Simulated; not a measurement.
Runs of the program on MnRh. It takes space group Pm-3m (No. 221, cubic). The conventional cell has a = 3.044 Å, b = 3.044 Å, c = 3.044 Å, α = 90.00°, β = 90.00°, γ = 90.00°. Around Rh (site symmetry m-3m) lie 8 Mn at 2.64 Å. Around Mn (site symmetry m-3m) lie 8 Rh at 2.64 Å.

| task | level | cell | cutoff (eV) | basis error allowed | gap on the mesh (eV) | pressure (GPa) | moment (μB) |
| --- | --- | --- | --- | --- | --- | --- | --- |
| band structure | LDA | as given | 277 | 0.001 eV/atom | - | -16.5 | 4.06 |
| single point | PBEsol | as given | 277 | 0.001 eV/atom | none | -10.2 | 4.08 |
| band structure | PBEsol | as given | 277 | 0.001 eV/atom | - | -10.2 | 4.08 |
| band structure | r2SCAN | as given | 277 | 0.001 eV/atom | - | -3.7 | (a) |
| single point | PBEsol | atoms moved at random, drawn with an rms of 0.05 Å | 288 | 0.001 eV/atom | none | -9.9 | 4.08 |

Alike in all rows: potentials or basis all-electron LAPW, scalar-relativistic; spin collinear, ferromagnetic start; k mesh 9 × 9 × 9; smearing fermi-dirac 0.05 eV.

Task: Fill in the values left out.

Result: (a) 4.14.

A k mesh can miss the band edges, and the runs leave out spin-orbit coupling on Rh.

A gap of «none» marks a metal or a gap under the smearing width.

Wall-clock times with 2 atoms in the input: LDA band structure, 5.6 s; PBEsol band structure, 6.3 s; r2SCAN band structure, 20 s; PBEsol single point (2 runs), 7.4 to 86 s each. They ran on 2 threads of AMD EPYC 9R45 (Zen 5) or Intel Xeon 6975P-C (Granite Rapids). Each time covers all that its run computed. The hosts were shared, so the times are rough. The program was a development build.
